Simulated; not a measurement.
The cell is RbH2N (P2_1/m) from a database of computed structures; cell and atoms were relaxed with r2SCAN. Rb is surrounded by 6 H at 2.89–3.02 Å and 6 N at 2.95–3.50 Å; H is surrounded by 1 N at 1.02 Å and 3 Rb at 2.89–3.02 Å; N is surrounded by 2 H at 1.02 Å and 6 Rb at 2.95–3.50 Å.

Space group P2_1/m (No. 11). a = 4.823 Å, b = 3.955 Å, c = 6.419 Å, α = 90.00°, β = 97.87°, γ = 90.00°
```
atom  site  symmetry       x       y       z
  Rb    2e         m  0.2101  0.2500  0.3031
   H    4f         1  0.3247  0.4495  0.8682
   N    2e         m  0.2813  0.2500  0.7673
```

The questions ask for values computed with an electronic-structure code on this geometry. (Simulation; no magnetic order is allowed.)

Problem. Is there a gap with PBE, and of what kind?

Solution. PBE gives an indirect gap of 2.06 eV, from B to Γ; the least direct gap is 2.11 eV at Γ.

Problem. What does PBE+SOC give for the gap (6×6×4 mesh)?

Solution. With PBE+SOC the valence top lies at B and the conduction bottom at Γ, 2.06 eV higher; the smallest vertical gap, at Γ, is 2.11 eV. The gap differs by 0.00 eV from PBE's.

Problem. Estimate the gap with r2SCAN on 6×6×4.

Solution. r2SCAN gives an indirect gap of 2.53 eV, from B to Γ; the least direct gap is 2.59 eV at Γ. The gap differs by +0.47 eV from PBE's.

Problem. What are ε∞ and the Born charges with r2SCAN?

Solution. ε∞: a tensor with principal values 2.37, 2.53, 2.84. Born charges, averaged over directions: Rb +1.13, H +0.03, N -1.20 e.

Only the levels marked +SOC include spin-orbit coupling.

Run but not listed, since they were read on a mesh alone, on too coarse a mesh, or into states of the vacuum: HSE06, PBE0.

Time and hardware: 6 timed runs behind this (inputs of 8 atoms) needed 4.6 to 84 s of wall time each (median 25 s), on 4 threads of Arm Neoverse V1. Among them: PBE band structure, 4.6 s; r2SCAN single point, 7.8 s; PBE relaxation, 27 s; r2SCAN relaxation, 45 s. Launch command: `dft run input.yaml --threads 4 --pin off --max-ram 5529MiB --backend cpu --events-out ev --progress --plain --runs-dir out`. Each time covers all that its run computed. The hosts were shared, so the times are rough. The program was a development build.
